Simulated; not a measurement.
**Single run: HgI**

Input:

```yaml
crystal:
  lattice:
    - [0.0, 4.917787, 0.0]
    - [4.917787, 0.0, 0.0]
    - [2.458893, 2.458893, -5.817382]
  atoms:
    - { symbol: Hg, position: [0.117, 0.117, 0.766] }
    - { symbol: Hg, position: [0.883, 0.883, 0.234] }
    - { symbol: I, position: [0.353, 0.353, 0.294] }
    - { symbol: I, position: [0.647, 0.647, 0.706] }
  symmetry: { tolerance: 0.0003 }
kpoints:
  mp_grid: { grid: [4, 4, 4], shift: [0, 0, 0] }
magnetization:
  spin_polarized: false
scf:
  occupations: { method: fermi_dirac }
hamiltonian:
  pseudopotentials: { kind: paw }
  xc: pbe
basis:
  ecutwfc: 420
  ecutrho_ratio: 4
output:
  forces: true
  stress: true
  eigenvalues: true
```

The command:

```bash
dft run input.yaml --threads 1 --pin off --max-ram 2560MiB --backend cpu --events-out ev --progress --plain --runs-dir out
```

Origin of the cell: a database entry, scaled a little.

The smearing width isn't typed, so it takes its default of 0.1 eV.

Output (shortened):

```
Pseudopotentials: kind: paw
Pseudopotential: Hg, paw, valence charge 20, recommended cutoff 420 eV (normal), Hg.paw
Pseudopotential: I, paw, valence charge 17, recommended cutoff 420 eV (normal), I.paw
Functional definition: PBE
  exchange = pbe_x(kappa = kappa, mu = beta*pi^2/3)
  correlation = pbe_c(beta = beta)
Crystal: 4 atoms, lattice volume = 140.691 Å³
Basis set: ecut = 420 eV, 2759 PW (Γ), exchange–correlation on 72×72×96 points (8 copies of the dense FFT grid, shifted against one another)
Bands: 45, of which v1, the nominal top of the filled ones, is band 37 counted from 1 (36 counted from 0)
Symmetry: 16 space group operations
Space group: I4/mmm (ITA 139), of the structure as read, at distance tolerance 1.6e-3 Å
k-points: 13 of 64
[… 4 lines left out …]
Initial density: superposition of atomic densities (neutral atoms: chi_scale 0, normalization atom), corrected by the library's trained network
Functional: x = pbe(κ = 0.804, μ = 0.219515), c = pbe(β = 0.066725)
SCF iter   1: F=—  HF=-42653.666708 eV  Δρ=7.17e-4  dr2=5.01e-4  defer=6
SCF iter   2: F=—  HF=-42653.668580 eV  Δρ=4.79e-4  dr2=3.31e-4  defer=6
SCF iter   3: F=—  HF=-42653.668660 eV  Δρ=2.74e-4  dr2=9.96e-5  defer=1
SCF iter   4: F=—  HF=-42653.668725 eV  Δρ=3.90e-5  dr2=1.49e-6  defer=1
SCF iter   5: F=—  HF=-42653.668727 eV  Δρ=1.90e-5  dr2=6.33e-7  defer=1
SCF iter   6: F=-42653.668727 eV  HF=-42653.668727 eV  Δρ=6.31e-6  dr2=6.60e-8
SCF 1 converged in 6 iterations: F = -42653.668727 eV  dr2 = 6.60e-8
SCF converged after 6 iterations
Free energy (F): -42653.668727 eV
Harris-Foulkes:  -42653.668727 eV  (|F-HF|=1.01e-8)
Internal energy: -42653.668291 eV  (E = F + TS)
E sigma→0 (E₀):  -42653.668509 eV
Entropy (-TS):   -0.000436 eV (-0.109 meV/atom)
Fermi energy:    7.899396 eV
--- Per-component energies (eV) ---
  E_band       = -1736.571188
  E_kinetic    = 1585.069778
  E_local      = -10394.294042  (includes V_loc(G=0)·N_el)
  E_nonlocal   = -36.470139
  E_hartree    = 4802.747941
  E_xc         = -696.133483
  E_vxc        = -780.478984  (∫ρ·V_xc dr)
  E_paw        = -29521.234199  (= ΣΔE_a)
  E_vpaw       = -1715.884660  (= ΣTr[D̂ρ^β])
  E_aug_tail   = 0.001849  (compensation charges beyond the density's cutoff)
  E_ewald      = -8393.355995
  E_smearing   = -0.000436  (= −TS)
  Σ components = -42653.668727   (vs F -42653.668727, Δ=0.00e0)
--- Forces (eV/Å), atoms counted from 1 ---
  atom   1  Hg    -0.000000    -0.000000    -0.694443
  atom   2  Hg     0.000000     0.000000     0.694443
  atom   3  I      0.000000     0.000000     0.026835
  atom   4  I     -0.000000    -0.000000    -0.026835
  max |Σ_I F_I| component: 1.14e-16 eV/Å
--- Stress (GPa, compression-positive) ---
        1.544213       0.000000       0.000000
        0.000000       1.544213       0.000000
        0.000000       0.000000       1.922183
  P = ⅓ Tr σ = 1.6702 GPa (16.702 kbar)
```

Caveats: no spin-orbit coupling, though heavy elements are present.

It ran for 2.5 s on 1 thread of AMD EPYC 9R14 (Zen 4) (shared host), peak memory 0.46 GiB, from the program's own first density.
